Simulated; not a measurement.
YSi, 4 atoms in the cell. It takes space group Cmcm (No. 63, orthorhombic). The conventional cell has a = 4.287 Å, b = 10.568 Å, c = 3.834 Å, α = 90.00°, β = 90.00°, γ = 90.00°. Around Y (site symmetry m2m) lie 7 Si at 2.96 to 3.13 Å. Around Si (site symmetry m2m) lie 2 Si at 2.49 Å. The cell is a database's computed one.

| Property | Result |
| --- | --- |
| Program | unnamed code |
| Task | relaxation of cell and atoms |
| Functional | PBEsol |
| Dispersion | D3(BJ) |
| Potentials or basis | built-in PAW |
| Cutoff | 420 eV (not typed: the program's choice for these potentials) |
| k mesh | 7 × 7 × 7 |
| Occupations | fermi-dirac, width 0.05 eV |
| Spin | no spin polarisation |

Potentials or basis: built-in PAW.

Run with:

```sh
$ dft run input.yaml --threads 2 --pin off --max-ram 5632MiB --backend cpu --events-out ev --progress --plain --runs-dir out
```

Hardware: 2 threads of Arm Neoverse V1 (shared host).

Problem. Estimate the wall time of this run.

Solution. Run time: 24 s on 2 threads of Arm Neoverse V1 (shared host), peak memory 0.42 GiB. Counts: scf iterations 31, plane waves 1595, k points 64, bands 19, ion steps 6.
